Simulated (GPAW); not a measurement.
Set up this calculation in GPAW 26.7.0, as an ASE script.

* Task: relaxation of cell and atoms
* Functional: PBEsol
* Potentials or basis: PAW data sets generated in the run's folder for this functional
* Cutoff: 600 eV
* Basis: pw
* k mesh: 9 × 9 × 9
* Occupations: fermi-dirac, width 0.05 eV
* Spin: no spin polarisation
* Target pressure: 2 GPa
* Maxiter: 150
* Optimizer: BFGS
* Fmax: 0.02 eV/Å
* Max steps: 60
* Target pressure: 2 GPa
* Convergence: density=1e-05 forces=0.0001

The system is Sn.

```
CELL_PARAMETERS angstrom
-2.02919 2.02919 1.66076
2.02919 -2.02919 1.66076
2.02919 2.02919 -1.66076
ATOMIC_POSITIONS crystal
Sn 0.00000 0.00000 0.00000
```

This isn't the form of Sn at room conditions, which is tetragonal (white tin).

The input as run:

run.py

```python
from ase import Atoms
from ase.filters import FrechetCellFilter
from ase.io import write
from ase.optimize import BFGS
from ase.units import GPa
from gpaw import GPAW, PW, setup_paths

setup_paths.insert(0, '.')

atoms = Atoms(['Sn'],
              cell=[[-2.029189411, 2.029189411, 1.6607599896],
                    [2.029189411, -2.029189411, 1.6607599896],
                    [2.029189411, 2.029189411, -1.6607599896]],
              scaled_positions=[[0.0, 0.0, 0.0]],
              pbc=True)

calc = GPAW(mode=PW(600),
            xc='PBEsol',
            kpts={'size': (9, 9, 9), 'gamma': True},
            occupations={'name': 'fermi-dirac', 'width': 0.05},
            nbands=14,
            convergence={'density': 1e-05, 'forces': 0.0001},
            maxiter=150,
            txt='gpaw.txt')
atoms.calc = calc
opt = BFGS(FrechetCellFilter(atoms, scalar_pressure=2 * GPa), trajectory='relax.traj', logfile='-')
done = opt.run(fmax=0.02, steps=60)
calc.write('gs.gpw')
write('result.traj', atoms)
print('Converged:', done)
print('Cell:', atoms.cell.cellpar().round(4))
print('Volume:', round(atoms.get_volume(), 4))
print(atoms.get_scaled_positions().round(5))
```

Potentials or basis: PAW data sets generated in the run's folder for this functional, pw.

The run is started by

```sh
$ gpaw-setup -f PBEsol Sn
$ OMP_NUM_THREADS=1 python run.py
```

It gave:

```json
{
  "Relaxed volume": "25.21 Å³/atom",
  "Relaxed cell": "a = 3.210 Å, b = 3.210 Å, c = 3.210 Å, α = 106.35°, β = 106.35°, γ = 115.91°",
  "Space group after relaxing (to 0.05 Å)": "I4/mmm (No. 139)",
  "Energy change on relaxing (the enthalpy is what falls)": "-13.5 meV/atom",
  "Ionic steps": "6",
  "Pressure after relaxing": "2.0 GPa",
  "Band gap on the k mesh": "none (metal or under the smearing width)"
}
```

Caveat: the real-space grid changes only in steps as the cell moves.

Wall time 62 s on 1 thread of Arm Neoverse V2, with other jobs on the host, peak memory 0.24 GiB.
